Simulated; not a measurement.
# TaS2: stress in a strained cell

TaS2 is deformed so: equal xx and yy strain of -2 %. What stress and forces result, by LAPW, PAW and all-electron datasets made for the crystal?

Program: an electronic-structure code. Level of theory: DFT PBE, scalar-relativistic. These are calculated values, not measurements.

## (1) The system as given

Symmetry: P-3m1, No. 164, trigonal system. Conventional cell: a = 3.350 Å, b = 3.350 Å, c = 5.860 Å, α = 90.00°, β = 90.00°, γ = 120.00°. Ta (site symmetry -3m) has 6 S at 2.43 Å as nearest neighbours. S (site symmetry 3m) is surrounded by 3 Ta at 2.43 Å.

Coordinates:

```cif
data_structure
_symmetry_space_group_name_H-M 'P-3m1'
_symmetry_Int_Tables_number 164
_cell_length_a 3.3500
_cell_length_b 3.3500
_cell_length_c 5.8600
_cell_angle_alpha 90.000
_cell_angle_beta 90.000
_cell_angle_gamma 120.000
_cell_volume 56.95
loop_
_atom_site_label
_atom_site_type_symbol
_atom_site_symmetry_multiplicity
_atom_site_Wyckoff_symbol
_atom_site_fract_x
_atom_site_fract_y
_atom_site_fract_z
_atom_site_occupancy
Ta1 Ta 1 a 0.00000 0.00000 0.00000 1
S1 S 2 d 0.33333 0.66667 0.25000 1
```

The file gives the conventional cell by its symmetry; the runs use the cell typed in the input.

Atoms are numbered in the order of the input: Ta1, S2, S3.

## (2) After the deformation

Space group P-3m1 before, P-3m1 after.

## (3) LAPW, all electrons

File input.yaml:

```yaml
crystal:
  lattice:
    - [3.2830020782, 0.0, 0.0]
    - [-1.6415010391, 2.8431632004, 0.0]
    - [0.0, 0.0, 5.86]
  atoms:
    - { symbol: Ta, position: [0.0, 0.0, 0.0] }
    - { symbol: S, position: [0.3333333333, 0.6666666667, 0.25] }
    - { symbol: S, position: [0.6666666667, 0.3333333333, 0.75] }
kpoints:
  mp_grid: { grid: [9, 9, 5] }
  band_path:
    path:
      - [0.0, 0.0, 0.0]
      - [0.5, 0.0, 0.0]
      - [0.3333333333, 0.3333333333, 0.0]
      - [0.0, 0.0, 0.0]
      - [0.0, 0.0, 0.5]
      - [0.5, 0.0, 0.5]
      - [0.3333333333, 0.3333333333, 0.5]
      - [0.0, 0.0, 0.5]
      - [0.5, 0.0, 0.5]
    npoints: 5
scf:
  occupations: { method: fermi_dirac, width: 0.03 }
hamiltonian:
  xc: pbe
  pseudopotentials: { kind: all_electron, lapw: { basis_error: 0.001 } }
output:
  forces: true
  stress: true
  eigenvalues: true
```

Launch:

```console
dft run input.yaml --threads 1 --pin off --max-ram 6144MiB --backend cpu --events-out ev --progress --plain --runs-dir out
```

Output (excerpt; [...] marks lines left out):

```text
LAPW: plane waves up to 8.752 Å⁻¹, error target 1.0e-3 eV per atom; small_component_spin mean_spin; S in spheres of 1.023 Å, 14 of its electrons in bands, Dirac shells []; Ta in spheres of 1.373 Å, 43 of its electrons in bands, Dirac shells []
[...]
Pseudopotentials: kind: all_electron
Pseudopotential: Ta, LAPW, valence charge 43, Koelling and Harmon's equation, gaussian nucleus
Pseudopotential: S, LAPW, valence charge 14, Koelling and Harmon's equation, gaussian nucleus
Functional definition: PBE
[...]
Crystal: 3 atoms, lattice volume = 54.698 Å³
Basis set: ecut = 291.8562212323642 eV, 635 PW (Γ), exchange–correlation at level 2
Bands: 43, of which v1, the nominal top of the filled ones, is band 36 counted from 1 (35 counted from 0)
Symmetry: 12 space group operations
Space group: P-3m1 (ITA 164), of the structure as read, at distance tolerance 3.8e-5 Å
k-points: 50 of 405
[...]
SCF iter   1: F=—  HF=-446297.820654 eV  |F-HF|=—  |Δ(HF+E_count)|=         —  Δρ=4.52e-2  dr2=1.36e0  ethr=1.92e-3  ⟨swp⟩=2.0  Hψ=14001  notcnv=0
[...]
the basis was enlarged: its passes take 535.5 KiB over the memory plan, 1 of 1 planned eigensolver slots
[...]
SCF iter   8: F=-446297.274197 eV  HF=-446297.274197 eV  |F-HF|=6.29e-9  |Δ(HF+E_count)|=   1.05e-7  Δρ=3.19e-6  dr2=3.67e-9  ethr=5.19e-10  ⟨swp⟩=3.0  Hψ=6278  notcnv=0
[...]
NSCF: frozen V_eff on 41 k-points
SCF converged after 8 iterations
Free energy (F): -446297.274197 eV
[...]
E sigma→0 (E₀):  -446297.271489 eV
Entropy (-TS):   -0.005417 eV (-1.806 meV/atom)
Fermi energy:    13.929785 eV
[...]
--- Forces (eV/Å), atoms counted from 1 ---
  atom   1  Ta     0.00000000     0.00000000     0.00000000
  atom   2  S      0.00000000     0.00000000     1.84700670
  atom   3  S     -0.00000000    -0.00000000    -1.84700670
[...]
--- Stress (GPa, compression-positive) ---
       14.988836      -0.000000       0.000000
       -0.000000      14.988836      -0.000000
        0.000000      -0.000000      18.188526
  P = ⅓ Tr σ = 16.0554 GPa (160.554 kbar)
--- Band table (eV; the first three rows and the last of 50) ---
[...]
```

Run time: 14 s. Hardware: 1 thread of AMD EPYC 9R45 (Zen 5), shared host; peak memory 0.48 GiB.

Read from it: pressure 16.06 GPa; no gap; largest force 1.847 eV/Å.

## (4) Frozen-core PAW

File input.yaml:

```yaml
crystal:
  lattice:
    - [3.2830020782, 0.0, 0.0]
    - [-1.6415010391, 2.8431632004, 0.0]
    - [0.0, 0.0, 5.86]
  atoms:
    - { symbol: Ta, position: [0.0, 0.0, 0.0] }
    - { symbol: S, position: [0.3333333333, 0.6666666667, 0.25] }
    - { symbol: S, position: [0.6666666667, 0.3333333333, 0.75] }
kpoints:
  mp_grid: { grid: [9, 9, 5] }
scf:
  occupations: { method: fermi_dirac, width: 0.03 }
hamiltonian:
  xc: pbe
  pseudopotentials: { kind: paw }
output:
  forces: true
  stress: true
  eigenvalues: true
  efg: { contact_densities: true }
```

Launch:

```console
dft run input.yaml --threads 1 --pin off --max-ram 6144MiB --backend cpu --events-out ev --progress --plain --runs-dir out
```

Output (excerpt; [...] marks lines left out):

```text
Ta: output.efg is read without spin–orbit coupling, which moves field gradients at and beside such atoms by some per cent and up to a factor of two; PAW files take it under magnetization.noncollinear and magnetization.spin_orbit
[...]
Pseudopotentials: kind: paw
Pseudopotential: Ta, paw, valence charge 13, recommended cutoff 420 eV (normal)
Pseudopotential: S, paw, valence charge 6, recommended cutoff 420 eV (normal)
Functional definition: PBE
[...]
Crystal: 3 atoms, lattice volume = 54.698 Å³
Basis set: ecut = 420 eV, 1087 PW (Γ), exchange–correlation on 48×48×80 points (8 copies of the dense FFT grid, shifted against one another)
Bands: 17, of which v1, the nominal top of the filled ones, is band 13 counted from 1 (12 counted from 0)
Symmetry: 12 space group operations
Space group: P-3m1 (ITA 164), of the structure as read, at distance tolerance 3.8e-5 Å
k-points: 50 of 405
[...]
       15.044952      -0.000000       0.000000
       -0.000000      15.044952      -0.000000
        0.000000      -0.000000      18.265455
  P = ⅓ Tr σ = 16.1185 GPa (161.185 kbar)
--- PAW observables at the nuclei: V_zz in 10²¹ V/m², potentials from the cell's mean, atoms counted from 1 ---
  atom   1  Ta V_zz =   -18.191245   η = 0.0000   by run symmetry: allowed
            electrostatic potential = -14489.436817 V   contact ρ = 8154479.546225 e/Å³
  atom   2  S  V_zz =    -1.542877   η = 0.0000   by run symmetry: allowed
            electrostatic potential = -1638.636424 V   contact ρ = 19768.974671 e/Å³
  atom   3  S  V_zz =    -1.542877   η = 0.0000   by run symmetry: allowed
            electrostatic potential = -1638.636424 V   contact ρ = 19768.974671 e/Å³
--- Band table (eV; the first three rows and the last of 50) ---
  k-point 0: bands = ["-57.2665", "-23.8344", "-23.7530", "-23.7530", "-4.1155", "-1.9272", "4.0528", "6.9975", "6.9975", "9.8575", "10.6259", "10.6259", "11.3573", "11.3573", "11.4267", "15.5611", "15.5611"]
[...]
```

It took 2.1 s on 1 thread of AMD EPYC 9R45 (Zen 5), shared host; peak memory 0.42 GiB.

Read from it: pressure 16.12 GPa; no gap; largest force 1.857 eV/Å; Vzz Ta1 -18.19 (η = 0.00), S2 -1.54 (η = 0.00) (10²¹ V/m²).

## (5) All-electron PAW on datasets made for the crystal

input.yaml, as its differences from that of step 4:

```diff
@@ -15,3 +15,3 @@
   xc: pbe
-  pseudopotentials: { kind: paw }
+  pseudopotentials: { kind: all_electron, datasets: crystal }
 output:
```

Launch:

```console
dft run input.yaml --threads 1 --pin off --max-ram 6144MiB --backend cpu --events-out ev --progress --plain --runs-dir out
```

Output (excerpt; [...] marks lines left out):

```text
[...]
band count auto-derived: 26 (N_el = 39.0; filled up to band 20; 24 by the electrons, moments and atoms)
Ta: output.efg is read without spin–orbit coupling, which moves field gradients at and beside such atoms by some per cent and up to a factor of two; PAW files take it under magnetization.noncollinear and magnetization.spin_orbit
[...]
Pseudopotentials: kind: all_electron
Pseudopotential: Ta, paw, valence charge 27, recommended cutoff 420 eV (normal), Koelling and Harmon's equation, gaussian nucleus
Pseudopotential: S, paw, valence charge 6, recommended cutoff 420 eV (normal), Koelling and Harmon's equation, gaussian nucleus
Functional definition: PBE
[...]
Crystal: 3 atoms, lattice volume = 54.698 Å³
Basis set: ecut = 420 eV, 1087 PW (Γ), exchange–correlation on 48×48×80 points (8 copies of the dense FFT grid, shifted against one another)
[...]
  atom   2  S      0.00000000    -0.00000000     1.84734220
  atom   3  S     -0.00000000     0.00000000    -1.84734220
[...]
--- Stress (GPa, compression-positive) ---
       14.983697      -0.000000       0.000000
       -0.000000      14.983697      -0.000000
        0.000000      -0.000000      18.183720
  P = ⅓ Tr σ = 16.0504 GPa (160.504 kbar)
--- PAW observables at the nuclei: V_zz in 10²¹ V/m², potentials from the cell's mean, atoms counted from 1 ---
  atom   1  Ta V_zz =   -17.791541   η = 0.0000   by run symmetry: allowed
            electrostatic potential = -14489.216899 V   contact ρ = 8150619.542014 e/Å³
  atom   2  S  V_zz =    -1.559844   η = 0.0000   by run symmetry: allowed
            electrostatic potential = -1638.445392 V   contact ρ = 19787.065360 e/Å³
  atom   3  S  V_zz =    -1.559844   η = 0.0000   by run symmetry: allowed
            electrostatic potential = -1638.445392 V   contact ρ = 19787.065360 e/Å³
--- Band table (eV; the first three rows and the last of 50) ---
[... band rows left out ...]
[...]
```

Wall time 8.7 s (1 thread of AMD EPYC 9R45 (Zen 5), shared host); peak memory 0.71 GiB.

In short: pressure 16.05 GPa; no gap; largest force 1.847 eV/Å; Vzz Ta1 -17.79 (η = 0.00), S2 -1.56 (η = 0.00) (10²¹ V/m²).

## (6) Stress and forces compared

Stress (GPa, compression positive):

| method | xx | yy | zz | yz | xz | xy |
| --- | --- | --- | --- | --- | --- | --- |
| LAPW | 14.99 | 14.99 | 18.19 | 0.00 | 0.00 | 0.00 |
| PAW | 15.04 | 15.04 | 18.27 | 0.00 | 0.00 | 0.00 |
| crystal datasets | 14.98 | 14.98 | 18.18 | 0.00 | 0.00 | 0.00 |

Forces (eV/Å):

| atom | LAPW x | LAPW y | LAPW z | PAW x | PAW y | PAW z | crystal datasets x | crystal datasets y | crystal datasets z |
| --- | --- | --- | --- | --- | --- | --- | --- | --- | --- |
| Ta1 | 0.000 | 0.000 | 0.000 | 0.000 | 0.000 | 0.000 | 0.000 | 0.000 | 0.000 |
| S2 | 0.000 | 0.000 | 1.847 | 0.000 | 0.000 | 1.857 | 0.000 | 0.000 | 1.847 |
| S3 | 0.000 | 0.000 | -1.847 | 0.000 | 0.000 | -1.857 | 0.000 | 0.000 | -1.847 |

| method | pressure (GPa) | largest force (eV/Å) | Vzz Ta1 (10²¹ V/m²) | Vzz S2 (10²¹ V/m²) | SCF cycles, all passes |
| --- | --- | --- | --- | --- | --- |
| LAPW | 16.06 | 1.847 | – | – | 8 |
| PAW | 16.12 | 1.857 | -18.19 | -1.54 | 8 |
| crystal datasets | 16.05 | 1.847 | -17.79 | -1.56 | 9 |

## (7) What came out

| quantity | value |
| --- | --- |
| pressure | LAPW 16.06, PAW 16.12, crystal datasets 16.05 GPa |
| largest shear or deviatoric stress (LAPW) | 2.13 GPa |

What this shows: The largest part of the stress beyond the pressure is 2.13 GPa in size, in the zz component; the atoms are carried along and not relaxed. No run of the undeformed cell stands beside it, so the pressure holds what the given cell had before the change. PAW: stress within 0.08 GPa of LAPW, forces within 10 meV/Å. Crystal datasets: stress within 0.01 GPa of LAPW, forces within 1 meV/Å. Spin-orbit coupling is left out, though the cell holds Ta; in elements this heavy it can shift bands and gaps by tenths of an eV. TaS2 has an odd count of electrons, so a run without spin can force a false metal and spoil its energy.
